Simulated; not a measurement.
## What is wrong with this input? (NiO₂)

The input below was meant for crystalline NiO₂, with r2SCAN, plane waves and PAW.

```yaml
crystal:
  lattice:
    - [2.4377, -1.40705, 0.0]
    - [2.4377, 1.40705, 0.0]
    - [-1.60732, 0.0, 4.52531]
  atoms:
    - { symbol: Ni, position: [0.0, 0.0, 0.0] }
    - { symbol: O, position: [3.2268, 0.0, 1.0453] }
    - { symbol: O, position: [0.0413, 0.0, 3.48] }
basis:
  ecutwfc: 500
kpoints:
  mp_grid: { grid: [8, 8, 4] }
hamiltonian:
  xc: r2scan
scf:
  occupations: { method: gaussian, width: 0.1 }
  max_iter: 56
output:
  forces: true
  stress: true
  eigenvalues: true
```

Command:

```bash
dft run input.yaml --threads 1 --pin off --max-ram 2560MiB --backend cpu --events-out ev --progress --plain --runs-dir out
```

Output, shortened (HF is the Harris–Foulkes energy, dr2 the density residual in eV):

```text
Basis set: ecut = 500 eV, 791 PW (Γ), exchange–correlation on 96×96×144 points (64 copies of the dense FFT grid, shifted against one another)
Bands: 19, of which v1, the nominal top of the filled ones, is band 15 counted from 1 (14 counted from 0)
Symmetry: 1 space group operations
Space group: P1 (ITA 1), of the structure as read, at distance tolerance 3.1e-5 Å
k-points: 132 of 256 (time reversal used)
PAW frozen core: Ni, regenerated for the run's functional (the file was generated under x = pbe(κ = 0.804, μ = 0.2195), c = pbe(β = 0.0667))
PAW frozen core: O, regenerated for the run's functional (the file was generated under x = pbe(κ = 0.804, μ = 0.2195), c = pbe(β = 0.0667))
Initial density: superposition of atomic densities, corrected by the library's trained network
SCF iter   1: HF=-10013.639435 eV  Δρ=4.78e0  dr2=6.18e3  dr2_τ=2.71e2
SCF iter   2: HF=-6940.556573 eV  Δρ=1.65e0  dr2=4.60e2  dr2_τ=1.06e5
SCF iter   3: HF=-6852.401994 eV  Δρ=1.62e0  dr2=5.42e2  dr2_τ=8.85e1
SCF iter   4: HF=-6701.647666 eV  Δρ=4.87e-1  dr2=5.07e1  dr2_τ=1.37e1
   ...
SCF iter  14: HF=-6695.031735 eV  Δρ=1.79e-4  dr2=1.19e-5  dr2_τ=5.71e-7
SCF iter  15: HF=-6695.031736 eV  Δρ=4.65e-5  dr2=6.52e-7  dr2_τ=3.45e-8
SCF iter  16: F=-6695.031736 eV  HF=-6695.031736 eV  Δρ=1.70e-5  dr2=5.34e-8  dr2_τ=3.23e-9
SCF 1 converged in 16 iterations: F = -6695.031736 eV  dr2 = 5.34e-8
  Residual-converged pass: ⟨swp⟩=1.1  max |occ|·‖R‖ = 4.7e-6 eV (tolerance 6.7e-6 eV) dr2=5.34e-8  dr2_τ=3.23e-9  dr2_onsite=1.14e-8  max |Δocc| = 1.3e-9
SCF converged after 16 iterations
Free energy (F): -6695.031736 eV
E sigma→0 (E₀):  -6695.022222 eV
Entropy (-TS):   -0.019029 eV (-6.343 meV/atom)
Fermi energy:    9.172468 eV
--- Forces (eV/Å), atoms counted from 1 ---
  atom   1  Ni -1449.78769004   963.92159729  -620.07723266
  atom   2  O   1449.88370733  -964.02374972   619.84754968
  atom   3  O     -0.09644181     0.10241321     0.22965297
--- Stress (GPa, compression-positive) ---
     3620.739930   -2390.731588    1537.093541
    -2390.731424    1609.891521   -1018.702621
     1537.093827   -1018.702859     621.677782
  P = ⅓ Tr σ = 1950.7697 GPa (19507.697 kbar)
```

Task: Which fault does the input hold?
A. Cartesian positions typed as fractional ones
B. Lattice vectors in bohr read as angstrom
C. A Hubbard U on a shell that the atom lacks
D. A smearing that washes the moments out
E. An unconverged density accepted at the iteration limit

Result: A. The positions, taken modulo the cell, no longer form the crystal. The cure is fractional positions.

Mended input, as a difference (which also takes the mesh and smearing and iteration limit of the reference run):

```diff
 crystal:
   atoms:
-    - { symbol: O, position: [3.2268, 0.0, 1.0453] }
-    - { symbol: O, position: [0.0413, 0.0, 3.48] }
+    - { symbol: O, position: [0.738, 0.738, 0.231] }
+    - { symbol: O, position: [0.262, 0.262, 0.769] }
 kpoints:
-  mp_grid: { grid: [8, 8, 4] }
+  mp_grid: { grid: [12, 12, 6] }
 scf:
-  occupations: { method: gaussian, width: 0.1 }
-  max_iter: 56
+  occupations: { method: gaussian, width: 0.02 }
```

With the mended input the run converges and gives a pressure of -18.41 GPa, a largest force of 2.226 eV/Å, a gap on the mesh of 1.15 eV. The faulty run's energy lay 94.86 eV per atom higher.

The mended run took 43 s on 1 thread of Intel(R) Xeon(R) Processor @ 2.50GHz (Skylake/Cascade Lake) (shared host), peak memory 0.53 GiB.